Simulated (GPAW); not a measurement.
Runs of GPAW 26.7.0 on GeI2. The structure is trigonal, space group P-3m1 (No. 164). Conventional cell: a = 4.130 Å, b = 4.130 Å, c = 6.790 Å, α = 90.00°, β = 90.00°, γ = 120.00°. I (site symmetry 3m) has 3 Ge at 2.93 Å as nearest neighbours. Ge (site symmetry -3m) has 6 I at 2.93 Å as nearest neighbours. 

```csv
task,level,potentials or basis,spin,cell,k mesh,band path,band points,spin axis theta (degrees),spin axis phi (degrees),soc after scf,gap on the mesh (eV),pressure (GPa),relaxed volume (Å³/atom),largest force (eV/Å)
band structure,PBE,"GPAW PAW data sets (gpaw-data 1.2.1), pw","SOC, no magnetisation",as given,6 × 6 × 3,"GMKGALHA,LM,KH",100,0,0,second variation,1.79,4.1,-,0.48
relaxation of cell and atoms,PBEsol,"PAW data sets generated in the run's folder for this functional, pw",off,relaxed,8 × 8 × 4,-,-,-,-,-,1.88,0.0,(b),0.02
relaxation of cell and atoms,PBEsol+D3(BJ),"PAW data sets generated in the run's folder for this functional, pw",off,relaxed,8 × 8 × 4,-,-,-,-,-,1.69,0.0,(a),0.01
band structure,PBE,"GPAW PAW data sets (gpaw-data 1.2.1), pw",off,as given,6 × 6 × 3,"GMKGALHA,LM,KH",100,-,-,-,1.94,4.1,-,0.48
relaxation of cell and atoms,PBE,"GPAW PAW data sets (gpaw-data 1.2.1), pw",off,relaxed,6 × 6 × 3,-,-,-,-,-,2.06,0.0,(c),-
```

Alike in all rows: cutoff (eV) 600; smearing fermi-dirac 0.05 eV.

Task: Fill in the values left out.

Result: (a) 32.32; (b) 35.01; (c) 41.01.

Caveats: spin-orbit coupling is left out, which moves the levels of the heavy elements (some runs); this functional lacks dispersion, which binds the layers, so the pressure and a relaxed spacing across them are unreliable (some runs); the real-space grid changes only in steps as the cell moves (some runs); the cell's inner coordinates are idealised or old, which leaves forces on the atoms (some runs); spin-orbit coupling was added after a scalar SCF, so levels and gaps hold it while energy, forces, pressure and moments don't (some runs); this program's spin-orbit splittings come out too wide for heavy elements (some runs); the volume moved by over 15 % at a fixed basis, so the end points are rough (some runs).

A k mesh can miss the band edges, and rows without SOC leave out spin-orbit coupling on Ge, I.

Wall times with 3 atoms in the input: PBE band structure (2 runs), 2.3 min each; PBEsol cell relaxation, 4.8 min; PBE cell relaxation, 6.1 min; PBEsol+D3(BJ) cell relaxation, 7.5 min. They ran on one thread of Arm Neoverse V1. Each time covers all that its run computed. The hosts were shared with other jobs, which can slow a run.
